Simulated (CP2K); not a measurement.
A run of CP2K 2026.2 is set up as follows.

Contents of mno_scf.inp:

```
&GLOBAL
  PROJECT mno_scf
  RUN_TYPE ENERGY_FORCE
  PRINT_LEVEL LOW
&END GLOBAL
&FORCE_EVAL
  METHOD QS
  STRESS_TENSOR ANALYTICAL
  &DFT
    BASIS_SET_FILE_NAME BASIS_MOLOPT_UCL
    BASIS_SET_FILE_NAME BASIS_MOLOPT_UZH
    POTENTIAL_FILE_NAME GTH_POTENTIALS
    UKS T
    MULTIPLICITY 6
    &MGRID
      CUTOFF 600
      REL_CUTOFF 60
      NGRIDS 4
    &END MGRID
    &QS
      METHOD GPW
      EPS_DEFAULT 1.0E-10
    &END QS
    &KPOINTS
      SCHEME MONKHORST-PACK 10 10 10
      GAMMA_CENTERED T
      SYMMETRY T
      SYMMETRY_BACKEND SPGLIB
    &END KPOINTS
    &SCF
      SCF_GUESS ATOMIC
      EPS_SCF 1.0E-6
      MAX_SCF 150
      ADDED_MOS 13 18
      CHOLESKY OFF
      EPS_EIGVAL 1.0E-7
      &DIAGONALIZATION ON
        ALGORITHM STANDARD
      &END DIAGONALIZATION
      &MIXING ON
        METHOD PULAY_MIXING
        ALPHA 0.4
        BETA 1.5
        NBUFFER 6
      &END MIXING
      &SMEAR ON
        METHOD FERMI_DIRAC
        ELECTRONIC_TEMPERATURE 580.23
      &END SMEAR
    &END SCF
    &XC
      &XC_FUNCTIONAL PBE
      &END XC_FUNCTIONAL
    &END XC
    &PRINT
      &KPOINTS ON
      &END KPOINTS
      &MULLIKEN ON
      &END MULLIKEN
      &MO ON
        ENERGIES T
        OCCUPATION_NUMBERS T
        &EACH
          QS_SCF 0
        &END EACH
        ADD_LAST NUMERIC
      &END MO
      &LOWDIN ON
      &END LOWDIN
      &HIRSHFELD ON
        SHAPE_FUNCTION DENSITY
      &END HIRSHFELD
    &END PRINT
  &END DFT
  &SUBSYS
    &CELL
      ABC 3.1450804348 3.1450804348 3.1450804347
      ALPHA_BETA_GAMMA 60.0000000000 59.9999999994 60.0000000002
      PERIODIC XYZ
    &END CELL
    &COORD
      SCALED
      Mn  -0.0126510000 -0.0075210000 0.0171370000
      O   0.5049650000 0.5119520000 0.4910400000
    &END COORD
    &KIND Mn
      BASIS_SET TZVP-MOLOPT-SR-GTH-q15
      POTENTIAL GTH-PBE-q15
      MAGNETIZATION 4.0
    &END KIND
    &KIND O
      BASIS_SET TZVP-MOLOPT-PBE-GTH-q6
      POTENTIAL GTH-PBE-q6
      POTENTIAL_FILE_NAME POTENTIAL_UZH
    &END KIND
    &PRINT
      &ATOMIC_COORDINATES ON
      &END ATOMIC_COORDINATES
      &CELL ON
      &END CELL
    &END PRINT
  &END SUBSYS
  &PRINT
    &FORCES ON
    &END FORCES
    &STRESS_TENSOR ON
    &END STRESS_TENSOR
  &END PRINT
&END FORCE_EVAL
```

Potentials or basis: GTH_POTENTIALS Mn GTH-PBE-q15; POTENTIAL_UZH O GTH-PBE-q6; TZVP-MOLOPT-SR-GTH, TZVP-MOLOPT-PBE-GTH basis.

Command:

```console
$ OMP_NUM_THREADS=2 cp2k.psmp -i mno_scf.inp -o mno_scf.out
```

**Question.** What does it give for the Mulliken charges?

**Answer.** Mn +1.33; O -1.33 e.

**Question.** Predict the largest force.

**Answer.** 0.300 eV/Å.

Forces in eV/Å, atoms in the order of the input:
```
Mn   0.161  0.111 -0.221
O   -0.165 -0.101  0.229
```

Caveat: a cell with one magnetic atom can't hold antiferromagnetic order, which such compounds often take.

The PBE single point behind this (2 atoms in its input) took 3 min on 2 threads of Arm Neoverse V2. The host was shared with other jobs, which can slow a run.
